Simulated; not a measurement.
# Cs₃HSe₂O₈: field gradients at two levels of theory

Cell: a computed structure from the Materials Project (it need not be an observed phase), taken as it stands.

```cif
data_Cs3HSe2O8
_symmetry_space_group_name_H-M 'Cm'
_symmetry_Int_Tables_number 8
_cell_length_a 11.1341
_cell_length_b 6.5278
_cell_length_c 8.6716
_cell_angle_alpha 90.000
_cell_angle_beta 111.969
_cell_angle_gamma 90.000
loop_
_atom_site_label
_atom_site_type_symbol
_atom_site_symmetry_multiplicity
_atom_site_Wyckoff_symbol
_atom_site_fract_x
_atom_site_fract_y
_atom_site_fract_z
Cs1 Cs 2 a 0.9992 0.0000 0.9955
Cs2 Cs 2 a 0.8026 0.0000 0.3924
Cs3 Cs 2 a 0.1983 0.0000 0.6114
H H 2 a 0.4805 0.0000 0.0025
Se5 Se 2 a 0.5727 0.0000 0.7683
Se6 Se 2 a 0.4289 0.0000 0.2380
O7 O 2 a 0.6029 0.0000 0.9774
O8 O 2 a 0.3900 0.0000 0.0204
O9 O 4 b 0.5146 0.2121 0.3072
O11 O 4 b 0.4860 0.7886 0.6894
O13 O 2 a 0.7118 0.0000 0.7381
O14 O 2 a 0.2869 0.0000 0.2578
```

One atom of each set is listed; the run and its k-mesh use a cell of 14 atoms with edges of 6.45, 6.45, 8.67 Å.

First run. All values are calculated (DFT, PBE, plane waves and PAW, scalar-relativistic, 420 eV cutoff, Γ-centred 4×4×3 k-points, Fermi–Dirac smearing 0.02 eV), not measured.

```
site  V_zz (10²¹ V/m²)     η
 Cs1              5.02  0.87
 Cs2              2.65  0.50
 Cs3              4.53  0.19
   H              1.22  0.35
 Se5              3.09  0.20
 Se6              8.24  0.07
  O7             16.56  0.27
  O8             14.42  0.85
  O9             17.92  0.01
 O11             17.51  0.05
 O13             17.75  0.01
 O14             18.25  0.04
```

Second run. The same atoms and settings, except that spin–orbit coupling is included (fully relativistic PAW files).

**Question.** Given the first result, estimate the second.

**Answer.** 

```csv
site,V_zz,η,change of V_zz
Cs1,5.03,0.87,+0.01
Cs2,2.65,0.50,0.00
Cs3,4.54,0.19,+0.01
H,1.22,0.35,0.00
Se5,3.07,0.20,-0.02
Se6,8.19,0.07,-0.05
O7,16.57,0.27,+0.01
O8,14.43,0.85,+0.01
O9,17.93,0.01,+0.01
O11,17.52,0.05,+0.01
O13,17.76,0.01,+0.01
O14,18.26,0.04,+0.01
```

The largest change of V_zz is on Se6, from 8.24 to 8.19. In per cent, |V_zz| changes by 0 on Cs, 0 on H, -1 on Se, 0 on O (all sites that start above 0.5).

The largest force is 0.3 eV/Å, so the atoms aren't at the calculated equilibrium and relaxing them would move these values.

Run time: one of the runs behind this (14 atoms in its input), needed 52 s on one thread of Arm Neoverse V1. Command: `dft run input.yaml --threads 1 --pin off --max-ram 2560MiB --backend cpu --events-out ev --progress --plain --runs-dir out`. The host was shared with other jobs. The program was a development build.
